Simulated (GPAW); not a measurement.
# LaAs (P4/mmm) in GPAW: convergence with convergence criteria

Aim: find how far convergence criteria must go before the results for LaAs settle, at PBE. This setting moves, with any that are tied to it; all else stays.

All numbers are computed with GPAW 26.7.0; they aren't measurements. Logs are shortened: lines on timing, memory, paths and dates and some standing lists are left out, and cuts for length are marked. The log counts tension as positive stress, the text compression.

**1. The structure**

The structure is tetragonal, space group P4/mmm (No. 123). The conventional cell has a = 3.901 Å, b = 3.901 Å, c = 3.389 Å, α = 90.00°, β = 90.00°, γ = 90.00°. Around La (site symmetry 4/mmm) lie 8 As at 3.24 Å and 2 La at 3.39 Å. As (site symmetry 4/mmm) is surrounded by 8 La at 3.24 Å and 2 As at 3.39 Å.

The cell comes from a database or a generator and needn't be the stable form of this composition.

**2. With convergence criteria density=0.001 energy=0.01 eigenstates=0.0001**

File run.py:

```python
from ase import Atoms
from ase.dft.bandgap import bandgap
from ase.io import write
from ase.units import GPa
from gpaw import GPAW, PW

atoms = Atoms(['La', 'As'],
              cell=[[3.901181, 0.0, 0.0],
                    [0.0, 3.901181, 0.0],
                    [0.0, 0.0, 3.388717]],
              scaled_positions=[[0.0, 0.0, 0.0],
                                [0.5, 0.5, 0.5]],
              pbc=True)

calc = GPAW(mode=PW(800),
            xc='PBE',
            kpts={'size': (5, 5, 6), 'gamma': True},
            occupations={'name': 'fermi-dirac', 'width': 0.05},
            nbands=20,
            convergence={'density': 0.001, 'energy': 0.01, 'eigenstates': 0.0001},
            maxiter=100,
            txt='gpaw.txt')
atoms.calc = calc
energy = atoms.get_potential_energy()
forces = atoms.get_forces()
stress = atoms.get_stress()
calc.write('gs.gpw')
write('result.traj', atoms)
print(f'Energy: {energy:.6f} eV')
print('Forces (eV/A):')
print(forces.round(4))
print('Stress (GPa):', (stress / GPa).round(3))
print('Fermi level:', round(calc.get_fermi_level(), 4), 'eV')
print(f'Gap: {bandgap(calc)[0]:.4f} eV, direct: {bandgap(calc, direct=True)[0]:.4f} eV')
```

Potentials or basis: GPAW PAW data sets (gpaw-data 1.2.1), pw.

Command:

```bash
OMP_NUM_THREADS=1 python run.py
```

Wall time 18 s (1 thread of Arm Neoverse V1, shared host); peak memory 0.2 GiB.

What came out:

```
Free energy            : -11.8109 eV
Pressure               : 0.2 GPa
Band gap on the k mesh : none (metal or under the smearing width)
```

**3. With convergence criteria default**

Edit run.py of step 2 so:

```diff
@@ -19,3 +19,2 @@
             nbands=20,
-            convergence={'density': 0.001, 'energy': 0.01, 'eigenstates': 0.0001},
             maxiter=100,
```

Potentials or basis: GPAW PAW data sets (gpaw-data 1.2.1), pw.

Command:

```bash
OMP_NUM_THREADS=1 python run.py
```

Run time: 24 s. Hardware: 1 thread of Arm Neoverse V1, shared host; peak memory 0.2 GiB.

Results (log left out):

```
Free energy            : -11.8109 eV
Pressure               : 0.2 GPa
Band gap on the k mesh : none (metal or under the smearing width)
```

**4. With convergence criteria density=1e-05 energy=1e-05**

Edit run.py of step 3 so:

```diff
@@ -19,2 +19,3 @@
             nbands=20,
+            convergence={'density': 1e-05, 'energy': 1e-05},
             maxiter=100,
```

Command:

```bash
OMP_NUM_THREADS=1 python run.py
```

Wall time 25 s (1 thread of Arm Neoverse V1, shared host); peak memory 0.2 GiB.

Results (log left out):

| Quantity | Value |
| --- | --- |
| Free energy | -11.8109 eV |
| Pressure | 0.2 GPa |
| Band gap on the k mesh | none (metal or under the smearing width) |

**5. With convergence criteria density=1e-05 forces=0.0001**

Edit run.py of step 4 so:

```diff
@@ -19,3 +19,3 @@
             nbands=20,
-            convergence={'density': 1e-05, 'energy': 1e-05},
+            convergence={'density': 1e-05, 'forces': 0.0001},
             maxiter=100,
```

Command:

```bash
OMP_NUM_THREADS=1 python run.py
```

Run time: 27 s. Hardware: 1 thread of Arm Neoverse V1, shared host; peak memory 0.2 GiB.

It converged, with:

```
Free energy            : -11.8109 eV
Pressure               : 0.2 GPa
Band gap on the k mesh : none (metal or under the smearing width)
```

**6. With convergence criteria density=1e-06 energy=1e-06 eigenstates=1e-10**

Edit run.py of step 5 so:

```diff
@@ -19,3 +19,3 @@
             nbands=20,
-            convergence={'density': 1e-05, 'forces': 0.0001},
+            convergence={'density': 1e-06, 'energy': 1e-06, 'eigenstates': 1e-10},
             maxiter=100,
```

Potentials or basis: GPAW PAW data sets (gpaw-data 1.2.1), pw.

Command:

```bash
OMP_NUM_THREADS=1 python run.py
```

gpaw.txt:

```text
__  _  _
 | _ |_)|_||  |
 |__||  | ||/\| - 26.7.0

Input parameters:
  mode=PW(ecut=800.0),
  convergence={'density': 1e-06, 'energy': 1e-06, 'eigenstates': 1e-10},
  kpts=MonkhorstPack(size=(5, 5, 6), gamma=True),
  maxiter=100,
  nbands=20,
  occupations=Occupations(name='fermi-dirac', width=0.05),
  xc=XC(name='PBE')

Diagonalizing LCAO Hamiltonian
Converting LCAO to pw mode
   .---------.
  /|         |
 * |         |
 | |   As    |
 | .---------.
 |/         /
 La--------*

Atoms  # Å, Bohr magnetons
|   | symbol |        x |        y |        z |    initial magnetic moments |
|---|--------|----------|----------|----------|-----------------------------|
| 0 |     La | 0.000000 | 0.000000 | 0.000000 | ( 0.0000,  0.0000,  0.0000) |
| 1 |     As | 1.950590 | 1.950590 | 1.694359 | ( 0.0000,  0.0000,  0.0000) |

Unit cell  # Å
| periodic |        x |        y |        z |  lengths |    angles |
|----------|----------|----------|----------|----------|-----------|
|      yes | 3.901181 | 0.000000 | 0.000000 | 3.901181 | 90.000000 |
|      yes | 0.000000 | 3.901181 | 0.000000 | 3.901181 | 90.000000 |
|      yes | 0.000000 | 0.000000 | 3.388717 | 3.388717 | 90.000000 |

Number of symmetries: 16
Symmetry operations  # r_c * U_cc + t_c -> r_c
|    | kind |            matrix            |
|----|------|------------------------------|
|  0 |  E   |  1, 0, 0,  0, 1, 0,  0, 0, 1 |
|  1 |  σ   |  1, 0, 0,  0, 1, 0,  0, 0,-1 |
|  2 |  σ   |  1, 0, 0,  0,-1, 0,  0, 0, 1 |
|  3 |  C2  |  1, 0, 0,  0,-1, 0,  0, 0,-1 |
|  4 |  σ   |  0, 1, 0,  1, 0, 0,  0, 0, 1 |
|  5 |  C2  |  0, 1, 0,  1, 0, 0,  0, 0,-1 |
|  6 |  C4  |  0, 1, 0, -1, 0, 0,  0, 0, 1 |
|  7 |  S4  |  0, 1, 0, -1, 0, 0,  0, 0,-1 |
|  8 |  C4  |  0,-1, 0,  1, 0, 0,  0, 0, 1 |
|  9 |  S4  |  0,-1, 0,  1, 0, 0,  0, 0,-1 |
| 10 |  σ   |  0,-1, 0, -1, 0, 0,  0, 0, 1 |
| 11 |  C2  |  0,-1, 0, -1, 0, 0,  0, 0,-1 |
| 12 |  σ   | -1, 0, 0,  0, 1, 0,  0, 0, 1 |
| 13 |  C2  | -1, 0, 0,  0, 1, 0,  0, 0,-1 |
| 14 |  C2  | -1, 0, 0,  0,-1, 0,  0, 0, 1 |
| 15 |  i   | -1, 0, 0,  0,-1, 0,  0, 0,-1 |

BZ-sampling:
  Number of BZ points: 150
  Number of IBZ points: 24

  Monkhorst-Pack size: [5, 5, 6]
  Monkhorst-Pack shift: [0.0, 0.0, 0.08333333333333333]

K-points  # in reciprocal-cell coordinates
|     |                                coordinates |     weight |
|-----|--------------------------------------------|------------|
|   0 | (  0.00000000,   0.00000000,   0.00000000) | 0.00666667 |
|   1 | (  0.00000000,   0.00000000,   0.16666667) | 0.01333333 |
|   2 | (  0.00000000,   0.00000000,   0.33333333) | 0.01333333 |
|   3 | (  0.00000000,   0.00000000,   0.50000000) | 0.00666667 |
|   4 | (  0.20000000,   0.00000000,   0.00000000) | 0.02666667 |
|   5 | (  0.20000000,   0.00000000,   0.16666667) | 0.05333333 |
|   6 | (  0.20000000,   0.00000000,   0.33333333) | 0.05333333 |
|   7 | (  0.20000000,   0.00000000,   0.50000000) | 0.02666667 |
|   8 | (  0.20000000,   0.20000000,   0.00000000) | 0.02666667 |
|   9 | (  0.20000000,   0.20000000,   0.16666667) | 0.05333333 |
| ... |                                            |            |
|  23 | (  0.40000000,   0.40000000,   0.50000000) | 0.02666667 |

Plane wave coefficients: 2664
Cutoff: 800.0 eV

Spin-components: 1 (collinear spins)
Bands:           20
Projectors:      13
Spin-degeneracy: 2
Datatype:        complex128

Parallelization:
  kpt:    1
  domain: 1
  band:   1

Density:
  Valence electrons: 16.0
  Components: 1
  Grid points: [27 27 24]
  Charge: 0.0  # |e|

Potential:
  Grid points: [27 27 24]

species:
  La:
    name:    Lanthanum
    Z:       57.0
    valence: 11
    core:    46
    charge:  0.0  # [|e|]
    compensation charges:
      type: gauss
      rc: 0.35  # [Å]
      lmax: 2
    cutoffs:
      filter: 1.17  # [Å]
      core: 2.19  # [Å]
    projectors
    | kind |    occ | energy [eV] | rcut [Å] |
    |------|--------|-------------|----------|
    |   5s |  2.000 |     -38.923 |    1.164 |
    |   6s |  2.000 |      -3.679 |    1.164 |
    |   5p |  6.000 |     -22.400 |    1.164 |
    |   6p |  0.000 |      -1.352 |    1.164 |
    |   5d |  1.000 |      -3.090 |    1.164 |
    |   4f |  0.000 |      -4.340 |    1.164 |
    |    d |        |      24.122 |    1.164 |
    |    f |        |      22.872 |    1.164 |

    Using partial waves for La as LCAO basis

  As:
    name:    Arsenic
    Z:       33.0
    valence: 5
    core:    28
    charge:  0.0  # [|e|]
    compensation charges:
      type: gauss
      rc: 0.33  # [Å]
      lmax: 2
    cutoffs:
      filter: 1.87  # [Å]
      core: 2.96  # [Å]
    projectors
    | kind |    occ | energy [eV] | rcut [Å] |
    |------|--------|-------------|----------|
    |   4s |  2.000 |     -14.487 |    1.058 |
    |   4p |  3.000 |      -5.196 |    1.058 |
    |    s |        |      12.725 |    1.058 |
    |    p |        |      22.016 |    1.058 |
    |    d |        |       0.000 |    1.058 |

    Using partial waves for As as LCAO basis

Reference energy: -292616.096321  # eV

eigensolver:
  PPCG
  Converge bands: occupied
  niter=2

density mixing:
  MSR1-Mixer
  Pratt-step length: 0.05
  Maximum mixing coefficient: 0.75
  Old densities: 10
  SVD Regularization: 0.005
  Good broyden scale: 1.0
  Trust region scale: 1.0
  Backstep threshold: 4.0
  History deletion threshold: 6.0
  Fourier metric: weight=20.0, sigma=0.015

occupation numbers:
  Fermi-Dirac:
    width: 0.0500  # eV

poisson solver:
  ecut: 6400.0  # eV

xc functional:
  name: PBE with 2 nearest neighbor stencil

convergence criteria:
- Maximum integral of absolute [dens]ity change: 1e-06 electrons / valence electron
- Maximum [total energy] change in last 3 cyles: 1e-06 eV / valence electron
- Maximum integral of absolute [eigenst]ate change: 1e-10 eV^2 / valence electron
maximum number of iterations: 100

SCF iterations
|iter     | |      energy | eigst |  dens |
|---------|-|-------------|-------|-------|
|iter:   1| |  -11.951405 | -0.39 |       |
|iter:   2| |  -11.911323 | -2.83 | -1.21 |
|iter:   3| |  -11.803545 | -1.73 | -1.24 |
|iter:   4| |  -11.807248 | -3.15 | -1.85 |
|iter:   5| |  -11.807715 | -3.13 | -2.14 |
|iter:   6| |  -11.807772 | -4.86 | -2.95 |
|iter:   7| |  -11.807777 | -6.12 | -3.45 |
|iter:   8| |  -11.807778c| -6.66 | -4.14 |
|iter:   9| |  -11.807778c| -8.12 | -4.90 |
|iter:  10| |  -11.807778c| -9.20 | -5.45 |
|iter:  11| |  -11.807778c|-10.58c| -6.17c|

Converged in 11 steps
Energy contributions relative to reference atoms: (reference = -292616.096321)

Energy contributions:
  Kinetic:          21.254890
  Coulomb:         -17.668837
  Zero:             -0.554636
  External:          0.000000
  Xc:              -14.836048
  Entropy:          -0.006295
  Spinorbit:         0.000000
  ----------------------------
  Free energy:     -11.810926
  Extrapolated:    -11.807778

dipole moment: (-24.912290, -24.912290, -21.639781)  # |e|*Ang

Fermi level: 9.889
Eigenvalues  # (at kpt = [0.000, 0.000, 0.000])
| band index |      eig [eV] | occ [0-2] |
|------------|---------------|-----------|
|          0 |       -22.889 |     2.000 |
|          1 |        -6.386 |     2.000 |
|          2 |        -6.386 |     2.000 |
|          3 |        -5.819 |     2.000 |
|          4 |        -1.073 |     2.000 |
|          5 |         8.973 |     2.000 |
[... 9 lines left out ...]
|         15 |        12.724 |     0.000 |
|         16 |        13.104 |     0.000 |
|        ... |               |           |
|         19 |        14.884 |     0.000 |

No gap
No difference between direct/indirect transitions

Forces  # eV/Ang
|       x |       y |       z |
|---------|---------|---------|
| 0.00000 | 0.00000 | 0.00000 |  # La   0
| 0.00000 | 0.00000 | 0.00000 |  # As   1

Stress tensor  # eV/Ang^3
|        x |        y |         z |
|----------|----------|-----------|
| 0.001627 | 0.000000 |  0.000000 |
| 0.000000 | 0.001627 |  0.000000 |
| 0.000000 | 0.000000 | -0.006552 |

# Writing to gs.gpw (mode='')
```

It took 30 s on 1 thread of Arm Neoverse V1, shared host; peak memory 0.2 GiB.

What came out:

* Free energy: -11.8109 eV
* Pressure: 0.2 GPa
* Band gap on the k mesh: none (metal or under the smearing width)

**7. The series at a glance**

| convergence criteria | energy less the tightest run, at zero smearing (meV/atom) | SCF cycles | CPU time (s) | peak memory (GiB) |
| --- | --- | --- | --- | --- |
| density=0.001 energy=0.01 eigenstates=0.0001 | 0.00 | 7 | 18 | 0.2 |
| default | 0.00 | 9 | 24 | 0.2 |
| density=1e-05 energy=1e-05 | 0.00 | 10 | 25 | 0.2 |
| density=1e-05 forces=0.0001 | 0.00 | 11 | 27 | 0.2 |
| density=1e-06 energy=1e-06 eigenstates=1e-10 | 0.00 | 11 | 30 | 0.2 |

Against the tightest run, the energy stays within 1 meV/atom from density=0.001 energy=0.01 eigenstates=0.0001 on. The tightest run that finished is the yardstick and may itself not be fully converged.

Caveats: one-centre terms of the f shell are cut off.
